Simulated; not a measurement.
This script for a comparison of functionals at one structure of BaThO₃, space group Pm-3m with the program through its Python package holds a mistake.

`POSCAR_batho3`
```text
BaThO3
1.0
   4.48000000    0.00000000    0.00000000
   0.00000000    4.48000000    0.00000000
   0.00000000    0.00000000    4.48000000
Ba Th O
1 1 3
Direct
   0.00000000    0.00000000    0.00000000
   0.50000000    0.50000000    0.50000000
   0.50000000    0.50000000    0.00000000
   0.00000000    0.50000000    0.50000000
   0.50000000    0.00000000    0.50000000
```

Script `batho3.py`:
```python
"""Functional comparison for BaThO3 (totals differ with the potentials too)."""

import csv

import dft
from ase.io import read

atoms = read("POSCAR_batho3", format="vasp")
system = dft.Crystal.from_ase(atoms)

setup = system.calculation().basis(17 * dft.Ha).kpoints(4).occupations("fixed").stress().band_table()

rows = []
for value in ["blyp", "lda", "pbesol"]:
    data = setup.functional(value).run().report
    rows.append((value, data["free_energy_ev"] / len(data["lattice"]["sites"]), data.n_iterations, sum(data["stress_gpa"][i][i] for i in range(3)) / 3, data["gap_by_band_count_ev"], data["n_kpoints"]))

with open("xc.csv", "w", newline="") as handle:
    writer = csv.writer(handle)
    writer.writerow(["functional", "F/atom (eV)", "iterations", "P (GPa)", "gap by band count (eV)", "k-points"])
    writer.writerows([round(v, 5) if isinstance(v, float) else v for v in row] for row in rows)
print(open("xc.csv").read())
```

Output of `python batho3.py`:
```text
Traceback (most recent call last):
  File "batho3.py", line 16, in <module>
    rows.append((value, data["free_energy_ev"] / len(data["lattice"]["sites"]), data.n_iterations, sum(data["stress_gpa"][i][i] for i in range(3)) / 3, data["gap_by_band_count_ev"], data["n_kpoints"]))
                                                                                ^^^^^^^^^^^^^^^^^
AttributeError: 'dict' object has no attribute 'n_iterations'
```

Find the fault and give the corrected script.

The fault: the report is a dict and is read by key. The correction:

```diff
--- before
+++ after
@@ -15,3 +15,3 @@
     data = setup.functional(value).run().report
-    rows.append((value, data["free_energy_ev"] / len(data["lattice"]["sites"]), data.n_iterations, sum(data["stress_gpa"][i][i] for i in range(3)) / 3, data["gap_by_band_count_ev"], data["n_kpoints"]))
+    rows.append((value, data["free_energy_ev"] / len(data["lattice"]["sites"]), data["n_iterations"], sum(data["stress_gpa"][i][i] for i in range(3)) / 3, data["gap_by_band_count_ev"], data["n_kpoints"]))
```

With that change:

`python batho3.py` gives:
```text
functional,F/atom (eV),iterations,P (GPa),gap by band count (eV),k-points
blyp,-4190.23327,6,14.13415,3.1319,10
lda,-4065.34228,7,2.49153,2.88256,10
pbesol,-4122.00616,7,5.42513,2.90292,10
```

Caveats:
- Semilocal gaps usually lie well under measured ones.
- Pressure is positive in compression.
- The starting cell is as deposited in a crystallographic database; the results hold for this polymorph, which needn't be the stable one.
- Gaps and levels are Kohn-Sham values on a finite set of k-points, without spin-orbit coupling.
- Total energies of different functionals can't be compared; pressures, moments and gaps at this one structure can.
- Finished in 3.7 s on 1 thread of Intel(R) Xeon(R) 6975P-C (Granite Rapids), with other jobs on the host, peak memory 0.52 GiB.
